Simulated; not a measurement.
# TiSb2 squeezed and stretched

A database entry relaxed whole under r2SCAN (I4/mcm):

```xyz
6
Lattice="-3.3485 3.3485 2.9023 3.3485 -3.3485 2.9023 3.3485 3.3485 -2.9023" Properties=species:S:1:pos:R:3 pbc="T T T"
Ti    0.0000    0.0000    1.4511
Ti    0.0000    0.0000    4.3534
Sb    1.0172    4.3657    0.0000
Sb    2.3314    1.0172    0.0000
Sb    2.3314   -1.0172    2.9023
Sb    1.0172    2.3314    2.9023
```

The cell was scaled uniformly, its shape held, and the atoms relaxed at each volume with plane-wave PAW DFT (r2SCAN, 500 eV, 8×8×8 Γ-centred mesh, fermi-dirac occupations of width 0.100 eV; no spin, no spin-orbit coupling). One row is withheld.

| volume (Å³/atom) | energy over the lowest (meV/atom) | pressure (GPa) |
| --- | --- | --- |
| 20.393 | 25.6 | 6.74 |
| 20.827 | 10.9 | 4.26 |
| 21.260 | ? | ? |
| 21.694 | 0.0 | 0.04 |
| 22.128 | 2.6 | -1.75 |
| 22.562 | 9.7 | -3.35 |
| 22.996 | 20.9 | -4.79 |

Question: Fit the pressures of the other rows to the third-order Birch-Murnaghan form.

Answer: With f = [(V₀/V)^(2/3) − 1]/2 and P = 3B₀f(1 + 2f)^(5/2)[1 + 3(B₀′ − 4)f/2], least squares gives V₀ = 21.70 Å³ an atom, B₀ = 94.1 GPa and B₀′ = 4.5; the rows miss the fit by less than 0.01 GPa. The slope of the energies differs from these pressures by 0.07 GPa, since they are taken to zero smearing while pressures follow the free energy.

Question: What does the withheld row hold?

Answer: The fit gives 2.03 GPa at 21.260 Å³; the run gave 2.03 GPa and 2.6 meV an atom.

Caveats: the shape of the cell was held, so B₀ is an upper bound where the axes differ in stiffness; 0 K, fixed nuclei; the symmetry was kept, and this need not be the phase that is stable at 0 K; one mesh for all volumes; pressure is positive in compression.

Cost: 8 timed runs behind this (inputs of 6 atoms) needed 81 s to 2.2 min of wall time each (median 1.8 min), on 2 threads of Intel Xeon Platinum 8259CL (Skylake/Cascade Lake). Launch command: `dft run input.yaml --threads 2 --pin off --max-ram 5632MiB --backend cpu --events-out ev --progress --plain --runs-dir out`. The hosts were shared, so the times are rough. The program was a development build.
